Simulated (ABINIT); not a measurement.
# Ag2S (Fm-3m) in ABINIT: further runs

Aim: see how the results for Ag2S move with the level of theory and the settings. Levels: LDA, PBEsol. Tasks: band structure.

Everything below comes from runs of ABINIT 10.8.3 (patched build). Logs are shortened: lines on timing, memory, paths and dates and some standing lists are left out, and cuts for length are marked. The log counts tension as positive stress, the text compression.

**1. The crystal as given**

It takes space group Fm-3m (No. 225, cubic). The conventional cell has a = 6.248 Å, b = 6.248 Å, c = 6.248 Å, α = 90.00°, β = 90.00°, γ = 90.00°. Around Ag (site symmetry -43m) lie 4 S at 2.71 Å. S (site symmetry m-3m) is surrounded by 8 Ag at 2.71 Å.

The cell is a database's computed one.

**2. Band structure, LDA**

Input file run.abi:

```
ndtset 2

pp_dirpath "./"
pseudos "Ag.hgh, S.hgh"

acell 3*1.0
rprim
     0.0000000000     5.9034817366     5.9034817366
     5.9034817366     0.0000000000     5.9034817366
     5.9034817366     5.9034817366     0.0000000000
ntypat 2
znucl 47 16
natom 3
typat 1 1 2
xcart
     1.5619940000     1.5619940000     1.5619940000
     4.6859820000     4.6859820000     4.6859820000
     0.0000000000     0.0000000000     0.0000000000 Angstrom

ecut 28.0

ixc 7

occopt 3
tsmear 0.00183747

nstep 100

iomode 3
prtwf 0
prteig 0
prtebands 0
prtden1 1
prtvha1 1
prtvclmb1 1
prtpot1 1
prtelf1 1

kptopt1 1
ngkpt1 7 7 7
nshiftk1 1
shiftk1 0.0 0.0 0.0
nband1 8
tolvrs1 1.0e-10

iscf2 -2
getden2 1
nband2 14
nbdbuf2 4
tolwfr2 1.0e-11
kptopt2 -9
ndivsm2 5
prteig2 1
prtvol2 -3
kptbounds2
     0.0000000000     0.0000000000     0.0000000000
     0.5000000000     0.0000000000     0.5000000000
     0.5000000000     0.2500000000     0.7500000000
     0.3750000000     0.3750000000     0.7500000000
     0.0000000000     0.0000000000     0.0000000000
     0.5000000000     0.5000000000     0.5000000000
     0.6250000000     0.2500000000     0.6250000000
     0.5000000000     0.2500000000     0.7500000000
     0.5000000000     0.5000000000     0.5000000000
     0.3750000000     0.3750000000     0.7500000000
```

Potentials or basis: HGH LDA.

Command:

```console
> abinit run.abi > log 2>&1
```

run.abo:

```text
.Version 10.8.3 of ABINIT
 DATASET    1 : space group Fm -3 m (#225); Bravais cF (face-center cubic)
================================================================================
 Values of the parameters that define the memory need for DATASET  1.
     intxc =       0    ionmov =       0      iscf =       7    lmnmax =       6
     lnmax =       6     mgfft =      40  mpssoang =       3    mqgrid =    3001
     natom =       3  nloc_mem =       1    nspden =       1   nspinor =       1
    nsppol =       1      nsym =      48    n1xccc =       0    ntypat =       2
    occopt =       3   xclevel =       1
       mpw =        2927          nfft =       64000          nkpt =          20
================================================================================
================================================================================

 DATASET    2 : space group Fm -3 m (#225); Bravais cF (face-center cubic)
================================================================================
 Values of the parameters that define the memory need for DATASET  2.
     intxc =       0    ionmov =       0      iscf =      -2    lmnmax =       6
     lnmax =       6     mgfft =      40  mpssoang =       3    mqgrid =    3001
     natom =       3  nloc_mem =       1    nspden =       1   nspinor =       1
    nsppol =       1      nsym =      48    n1xccc =       0    ntypat =       2
    occopt =       3   xclevel =       1
       mpw =        2936          nfft =       64000          nkpt =          87
================================================================================
================================================================================

--------------------------------------------------------------------------------
------------- Echo of variables that govern the present computation ------------
--------------------------------------------------------------------------------
 -outvars: echo values of preprocessed input variables --------
            acell      1.0000000000E+00  1.0000000000E+00  1.0000000000E+00 Bohr
              amu      1.07868200E+02  3.20660000E+01
             ecut      2.80000000E+01 Hartree
           getden1          0
           getden2          1
             iscf1          7
             iscf2         -2
              ixc           7
           jdtset        1    2
           kptopt1          1
           kptopt2         -9
         kptrlatt        7    0    0      0    7    0      0    0    7
          kptrlen1     5.84414876E+01
          kptrlen2     3.00000000E+01
            natom           3
            nband1          8
            nband2         14
           nbdbuf1          0
           nbdbuf2          4
           ndtset           2
           ndivsm1          0
           ndivsm2          5
            ngfft          40      40      40
             nkpt1         20
             nkpt2         87
            nstep         100
             nsym          48
           ntypat           2
           occopt           3
        prtebands           0
           prteig1          0
           prteig2          1
           prtelf1          1
           prtelf2          0
           prtpot1          1
           prtpot2          0
         prtvclmb1          1
         prtvclmb2          0
           prtvha1          1
           prtvha2          0
           prtvol1          0
           prtvol2         -3
            prtwf           0
            rprim      0.0000000000E+00  5.9034817366E+00  5.9034817366E+00
                       5.9034817366E+00  0.0000000000E+00  5.9034817366E+00
                       5.9034817366E+00  5.9034817366E+00  0.0000000000E+00
           shiftk1     0.00000000E+00  0.00000000E+00  0.00000000E+00
           shiftk2     5.00000000E-01  5.00000000E-01  5.00000000E-01
          spgroup         225
           tolvrs1     1.00000000E-10
           tolvrs2     0.00000000E+00
           tolwfr1     0.00000000E+00
           tolwfr2     1.00000000E-11
[... 241 lines left out ...]
 -4.1581E-01  7.8194E-04  7.8194E-04  7.8194E-04  3.5382E-02  2.3936E-01
  2.3936E-01  2.3936E-01  3.8349E-01  3.9480E-01  3.9480E-01  4.6105E-01
  4.6105E-01  4.6105E-01
 Non-SCF case, kpt    2 (  0.03571  0.00000  0.03571), residuals and eigenvalues=
  3.51E-12  4.63E-12  1.36E-12  1.85E-12  9.60E-12  4.07E-12  1.55E-12  7.28E-12
  2.10E-12  6.50E-12  6.09E-12  1.51E-12  2.13E-12  7.53E-12
 -4.1570E-01 -5.2827E-03 -2.3287E-04 -2.3287E-04  4.1909E-02  2.3655E-01
  2.4064E-01  2.4064E-01  3.8625E-01  3.8737E-01  3.9547E-01  4.6246E-01
  4.6246E-01  4.6667E-01
 Non-SCF case, kpt    3 (  0.07143  0.00000  0.07143), residuals and eigenvalues=
  5.91E-12  6.10E-12  3.72E-12  5.26E-12  2.12E-12  1.55E-12  1.26E-12  4.06E-12
[... 494 lines left out ...]
  2.4763E-01  3.1513E-01  3.3084E-01  3.9603E-01  4.9178E-01  5.1956E-01
  5.4030E-01  5.5219E-01
 Non-SCF case, kpt   86 (  0.38889  0.38889  0.72222), residuals and eigenvalues=
  3.06E-12  2.44E-12  6.37E-12  7.44E-12  8.77E-13  2.75E-12  4.64E-12  1.08E-12
  1.97E-12  2.99E-12  8.90E-10  2.81E-08  5.28E-07  1.58E-07
 -4.0160E-01 -1.1243E-01 -9.9410E-02 -4.7697E-02  1.4727E-01  2.1296E-01
  2.5485E-01  3.2264E-01  3.2642E-01  3.9664E-01  4.9560E-01  5.3676E-01
  5.4350E-01  5.5217E-01
 Non-SCF case, kpt   87 (  0.37500  0.37500  0.75000), residuals and eigenvalues=
  9.33E-12  6.44E-12  2.37E-12  4.82E-12  4.55E-12  7.10E-12  4.04E-12  9.61E-12
  4.30E-12  1.99E-12  9.37E-10  2.91E-07  2.33E-06  1.82E-05
 -4.0145E-01 -1.0915E-01 -1.0169E-01 -5.0683E-02  1.4432E-01  2.0480E-01
  2.6241E-01  3.2114E-01  3.3385E-01  4.0308E-01  4.9403E-01  5.3232E-01
  5.3948E-01  5.7420E-01

--- !ResultsGS
iteration_state: {dtset: 2, }
comment   : Summary of ground state results
lattice_vectors:
- [  0.0000000,   5.9034817,   5.9034817, ]
- [  5.9034817,   0.0000000,   5.9034817, ]
- [  5.9034817,   5.9034817,   0.0000000, ]
lattice_lengths: [   8.34878,    8.34878,    8.34878, ]
lattice_angles: [ 60.000,  60.000,  60.000, ] # degrees, (23, 13, 12)
lattice_volume:   4.1148562E+02
convergence: {deltae:  0.000E+00, res2:  0.000E+00, residm:  9.965E-12, diffor:  0.000E+00, }
etotal    :  -1.12694896E+01
entropy   :   0.00000000E+00
fermie    :   1.94444647E-02
cartesian_stress_tensor: null
pressure_GPa: null
xred      :
- [  2.5000E-01,   2.5000E-01,   2.5000E-01, Ag]
- [  7.5000E-01,   7.5000E-01,   7.5000E-01, Ag]
- [  0.0000E+00,   0.0000E+00,   0.0000E+00,  S]
cartesian_forces: null
force_length_stats: {min: null, max: null, mean: null, }
...

 Integrated electronic density in atomic spheres:
 ------------------------------------------------
 Atom  Sphere_radius  Integrated_density
    1        2.00000          0.16959497
    2        2.00000          0.16959497
    3        2.00000          3.66244473
================================================================================

 ----iterations are completed or convergence reached----

 Mean square residual over all n,k,spin=   47.341E-13; max=  99.653E-13
 reduced coordinates (array xred) for    3 atoms
       0.250000000000      0.250000000000      0.250000000000
       0.750000000000      0.750000000000      0.750000000000
       0.000000000000      0.000000000000      0.000000000000

 cartesian coordinates (angstrom) at end:
    1      1.56199399893572     1.56199399893572     1.56199399893572
    2      4.68598199680715     4.68598199680715     4.68598199680715
    3      0.00000000000000     0.00000000000000     0.00000000000000
 length scales=  1.000000000000  1.000000000000  1.000000000000 bohr
              =  0.529177210544  0.529177210544  0.529177210544 angstroms
 Eigenvalues (hartree) for nkpt=  87  k points:
 kpt#   1, nband= 14, wtk=  1.00000, kpt=  0.0000  0.0000  0.0000 (reduced coord)
  -0.41581    0.00078    0.00078    0.00078    0.03538    0.23936    0.23936    0.23936
   0.38349    0.39480    0.39480    0.46105    0.46105    0.46105
 kpt#   2, nband= 14, wtk=  1.00000, kpt=  0.0357  0.0000  0.0357 (reduced coord)
  -0.41570   -0.00528   -0.00023   -0.00023    0.04191    0.23655    0.24064    0.24064
   0.38625    0.38737    0.39547    0.46246    0.46246    0.46667
 kpt#   3, nband= 14, wtk=  1.00000, kpt=  0.0714  0.0000  0.0714 (reduced coord)
  -0.41538   -0.01735   -0.00318   -0.00318    0.05532    0.22902    0.24440    0.24440
   0.36707    0.39748    0.39808    0.46667    0.46667    0.47744
 kpt#   4, nband= 14, wtk=  1.00000, kpt=  0.1071  0.0000  0.1071 (reduced coord)
  -0.41483   -0.03059   -0.00777   -0.00777    0.07065    0.21865    0.25043    0.25043
   0.34454    0.40082    0.41370    0.47361    0.47361    0.48783
 kpt#   5, nband= 14, wtk=  1.00000, kpt=  0.1429  0.0000  0.1429 (reduced coord)
  -0.41407   -0.04371   -0.01363   -0.01363    0.08636    0.20710    0.25841    0.25841
   0.32188    0.40547    0.43240    0.48318    0.48318    0.49730
 kpt#   6, nband= 14, wtk=  1.00000, kpt=  0.1786  0.0000  0.1786 (reduced coord)
  -0.41307   -0.05629   -0.02033   -0.02033    0.10157    0.19550    0.26803    0.26803
[... 230 lines left out ...]
  -0.40320   -0.13136   -0.06853   -0.03551    0.14288    0.21684    0.25150    0.28895
   0.35873    0.40563    0.46576    0.48249    0.52144    0.55112
 kpt#  84, nband= 14, wtk=  1.00000, kpt=  0.4167  0.4167  0.6667 (reduced coord)
  -0.40256   -0.12574   -0.08034   -0.03987    0.14876    0.21699    0.24717    0.30204
   0.34335    0.39951    0.48439    0.49554    0.53225    0.55565
 kpt#  85, nband= 14, wtk=  1.00000, kpt=  0.4028  0.4028  0.6944 (reduced coord)
  -0.40200   -0.11931   -0.09087   -0.04402    0.14946    0.21757    0.24763    0.31513
   0.33084    0.39603    0.49178    0.51956    0.54030    0.55219
 kpt#  86, nband= 14, wtk=  1.00000, kpt=  0.3889  0.3889  0.7222 (reduced coord)
  -0.40160   -0.11243   -0.09941   -0.04770    0.14727    0.21296    0.25485    0.32264
   0.32642    0.39664    0.49560    0.53676    0.54350    0.55217
 kpt#  87, nband= 14, wtk=  1.00000, kpt=  0.3750  0.3750  0.7500 (reduced coord)
  -0.40145   -0.10915   -0.10169   -0.05068    0.14432    0.20480    0.26241    0.32114
   0.33385    0.40308    0.49403    0.53232    0.53948    0.57420

== END DATASET(S) ==============================================================
================================================================================

 -outvars: echo values of variables after computation  --------
            acell      1.0000000000E+00  1.0000000000E+00  1.0000000000E+00 Bohr
           etotal1    -1.1269489622E+01
            fcart1    -0.0000000000E+00 -0.0000000000E+00 -0.0000000000E+00
                      -0.0000000000E+00 -0.0000000000E+00 -0.0000000000E+00
                      -0.0000000000E+00 -0.0000000000E+00 -0.0000000000E+00
            rprim      0.0000000000E+00  5.9034817366E+00  5.9034817366E+00
                       5.9034817366E+00  0.0000000000E+00  5.9034817366E+00
                       5.9034817366E+00  5.9034817366E+00  0.0000000000E+00
           strten1     1.5435879758E-03  1.5435879758E-03  1.5435879758E-03
                       0.0000000000E+00  0.0000000000E+00  0.0000000000E+00
           xangst      1.5619939989E+00  1.5619939989E+00  1.5619939989E+00
                       4.6859819968E+00  4.6859819968E+00  4.6859819968E+00
                       0.0000000000E+00  0.0000000000E+00  0.0000000000E+00
             xred      2.5000000000E-01  2.5000000000E-01  2.5000000000E-01
                       7.5000000000E-01  7.5000000000E-01  7.5000000000E-01
                       0.0000000000E+00  0.0000000000E+00  0.0000000000E+00
 Calculation completed.
```

Wall time 51 s (1 thread of Arm Neoverse V1, shared host); peak memory 0.12 GiB.

What came out:

| Property | Result |
| --- | --- |
| Free energy | -306.6584 eV |
| Pressure | -45.4 GPa |
| Band gap on the k mesh | 0.94 eV, direct |
| Band gap along the path | 0.94 eV, direct |
| Valence electrons inside the program's atomic spheres | Ag 0.17; S 3.66 |

Levels at the corners of the path, in eV from the valence-band top:
| point | band 2 | band 3 | band 4 | band 5 | band 6 | band 7 |
| --- | --- | --- | --- | --- | --- | --- |
| Γ | 0.00 | 0.00 | 0.00 | 0.94 | 6.49 | 6.49 |
| X | -3.28 | -1.74 | -1.74 | 3.32 | 3.85 | 7.96 |
| W | -2.72 | -2.72 | -2.15 | 5.36 | 6.11 | 6.11 |
| K | -2.99 | -2.79 | -1.40 | 3.91 | 5.55 | 7.12 |
| Γ | 0.00 | 0.00 | 0.00 | 0.94 | 6.49 | 6.49 |
| L | -3.95 | -0.61 | -0.61 | 2.54 | 6.86 | 6.86 |
| U | -2.99 | -2.79 | -1.40 | 3.91 | 5.55 | 7.12 |
| W | -2.72 | -2.72 | -2.15 | 5.36 | 6.11 | 6.11 |
| L | -3.95 | -0.61 | -0.61 | 2.54 | 6.86 | 6.86 |
| K | -2.99 | -2.79 | -1.40 | 3.91 | 5.55 | 7.12 |

Caveat: the pressure on the cell as given is tens of GPa; HGH potentials are hard and often keep d shells in the core, so these values are rough.

**3. Band structure, PBEsol**

run.abi: that of step 2 with these lines changed.

```diff
@@ -1,6 +1,9 @@
+# Datasets: ground state, then fixed potential
 ndtset 2
 
+# Pseudopotentials
 pp_dirpath "./"
-pseudos "Ag.hgh, S.hgh"
+pseudos "Ag.GGA_PBE-JTH.xml, S.GGA_PBE-JTH.xml"
 
+# Structure
 acell 3*1.0
@@ -14,11 +17,15 @@
 typat 1 1 2
-xcart
-     1.5619940000     1.5619940000     1.5619940000
-     4.6859820000     4.6859820000     4.6859820000
-     0.0000000000     0.0000000000     0.0000000000 Angstrom
+xred
+     0.2500000000     0.2500000000     0.2500000000
+     0.7500000000     0.7500000000     0.7500000000
+     0.0000000000     0.0000000000     0.0000000000
 
-ecut 28.0
+# Plane-wave basis
+ecut 20.0
+pawecutdg 40.0
 
-ixc 7
+# Exchange and correlation
+ixc -116133
 
+# Bands and occupations
 occopt 3
@@ -26,4 +33,6 @@
 
+# SCF cycle
 nstep 100
 
+# Output
 iomode 3
@@ -32,8 +41,6 @@
 prtebands 0
+enunit 1
 prtden1 1
-prtvha1 1
-prtvclmb1 1
-prtpot1 1
-prtelf1 1
 
+# Dataset 1
 kptopt1 1
@@ -42,8 +49,9 @@
 shiftk1 0.0 0.0 0.0
-nband1 8
-tolvrs1 1.0e-10
+nband1 18
+tolvrs1 1.0e-9
 
+# Dataset 2: bands along G-X-W-K-G-L-U-W-L-K
 iscf2 -2
 getden2 1
-nband2 14
+nband2 24
 nbdbuf2 4
@@ -51,3 +59,3 @@
 kptopt2 -9
-ndivsm2 5
+ndivsm2 8
 prteig2 1
```

Potentials or basis: JTH PAW PBE v2.0.

Command:

```console
> abinit run.abi > log 2>&1
```

run.abo:

```text
.Version 10.8.3 of ABINIT
 DATASET    1 : space group Fm -3 m (#225); Bravais cF (face-center cubic)
================================================================================
 Values of the parameters that define the memory need for DATASET  1.
     intxc =       0    ionmov =       0      iscf =      17    lmnmax =      18
     lnmax =       6     mgfft =      36  mpssoang =       3    mqgrid =    3001
     natom =       3  nloc_mem =       2    nspden =       1   nspinor =       1
    nsppol =       1      nsym =      48    n1xccc =       1    ntypat =       2
    occopt =       3   xclevel =       2
       mpw =        1788          nfft =       46656          nkpt =          20
 PAW method is used; the additional fine FFT grid is defined by:
   mgfftf=        48    nfftf =    110592
================================================================================
================================================================================

 DATASET    2 : space group Fm -3 m (#225); Bravais cF (face-center cubic)
================================================================================
 Values of the parameters that define the memory need for DATASET  2.
     intxc =       0    ionmov =       0      iscf =      -2    lmnmax =      18
     lnmax =       6     mgfft =      36  mpssoang =       3    mqgrid =    3001
     natom =       3  nloc_mem =       2    nspden =       1   nspinor =       1
    nsppol =       1      nsym =      48    n1xccc =       1    ntypat =       2
[... 2019 lines left out ...]
 kpt# 137, nband= 24, wtk=  1.00000, kpt=  0.3929  0.3929  0.7143 (reduced coord)
  -9.51610   -2.33935   -1.74760   -1.59628   -0.94199   -0.92731   -0.42984   -0.26003
  -0.21824   -0.03583   -0.01984    0.01293    1.29241    1.83656    5.69951    7.63728
   8.01563   10.08152   10.21027   12.52466   14.34619   15.17069   15.78522   16.00259
 kpt# 138, nband= 24, wtk=  1.00000, kpt=  0.3839  0.3839  0.7321 (reduced coord)
  -9.50985   -2.38722   -1.71352   -1.56357   -0.97276   -0.94554   -0.36840   -0.26223
  -0.25090   -0.01323   -0.00013    0.03739    1.25429    1.75798    5.72602    7.53828
   8.10453   10.00159   10.31761   12.58007   14.35050   15.01113   15.75199   16.26247
 kpt# 139, nband= 24, wtk=  1.00000, kpt=  0.3750  0.3750  0.7500 (reduced coord)
  -9.50591   -2.43535   -1.67906   -1.53424   -1.00118   -0.95693   -0.34445   -0.30060
  -0.25457    0.02578    0.04550    0.06024    1.23367    1.69060    5.73090    7.41483
   8.18234   10.00236   10.38860   12.68585   14.29218   14.82818   15.76277   16.38801

== END DATASET(S) ==============================================================
================================================================================

 -outvars: echo values of variables after computation  --------
            acell      1.0000000000E+00  1.0000000000E+00  1.0000000000E+00 Bohr
           etotal1    -8.6763820308E+01
            fcart1     1.1402784591E-29 -1.3303248689E-29  1.1402784591E-29
                      -8.5520884432E-30  1.2353016640E-29 -1.4253480739E-29
                      -2.8506961477E-30  9.5023204924E-31  2.8506961477E-30
            rprim      0.0000000000E+00  5.9034817366E+00  5.9034817366E+00
                       5.9034817366E+00  0.0000000000E+00  5.9034817366E+00
                       5.9034817366E+00  5.9034817366E+00  0.0000000000E+00
           strten1     1.7168519414E-04  1.7168519414E-04  1.7168519414E-04
                       0.0000000000E+00  0.0000000000E+00  0.0000000000E+00
           xangst      1.5619939989E+00  1.5619939989E+00  1.5619939989E+00
                       4.6859819968E+00  4.6859819968E+00  4.6859819968E+00
                       0.0000000000E+00  0.0000000000E+00  0.0000000000E+00
             xred      2.5000000000E-01  2.5000000000E-01  2.5000000000E-01
                       7.5000000000E-01  7.5000000000E-01  7.5000000000E-01
                       0.0000000000E+00  0.0000000000E+00  0.0000000000E+00
 Calculation completed.
```

Wall time 2 min (1 thread of Arm Neoverse V1, shared host); peak memory 0.21 GiB.

Results:

| Item | Value |
| --- | --- |
| Free energy | -2360.9638 eV |
| Pressure | -5.1 GPa |
| Band gap on the k mesh | none (metal or under the smearing width) |
| Valence electrons inside the program's atomic spheres | Ag 9.71; S 3.48 |

Levels at the corners of the path, in eV from the Fermi level:
```tsv
point	band 11	band 12	band 13	band 14	band 15	band 16	band 17	band 18
Γ	-2.56	-1.35	-0.04	-0.04	-0.04	4.32	4.32	4.32
X	-2.59	-2.27	-2.27	-2.09	2.19	2.75	5.49	7.94
W	-3.24	-3.17	-2.03	-2.03	4.30	4.30	4.33	4.56
K	-3.20	-3.19	-2.01	-1.56	2.48	4.17	4.94	6.76
Γ	-2.56	-1.35	-0.04	-0.04	-0.04	4.32	4.32	4.32
L	-3.63	-3.24	-0.52	-0.52	0.55	4.82	5.50	5.50
U	-3.20	-3.19	-2.01	-1.56	2.48	4.17	4.94	6.76
W	-3.24	-3.17	-2.03	-2.03	4.30	4.30	4.33	4.56
L	-3.63	-3.24	-0.52	-0.52	0.55	4.82	5.50	5.50
K	-3.20	-3.19	-2.01	-1.56	2.48	4.17	4.94	6.76
```

Caveat: the PAW data sets were made with another functional, which shifts forces and pressure a little.
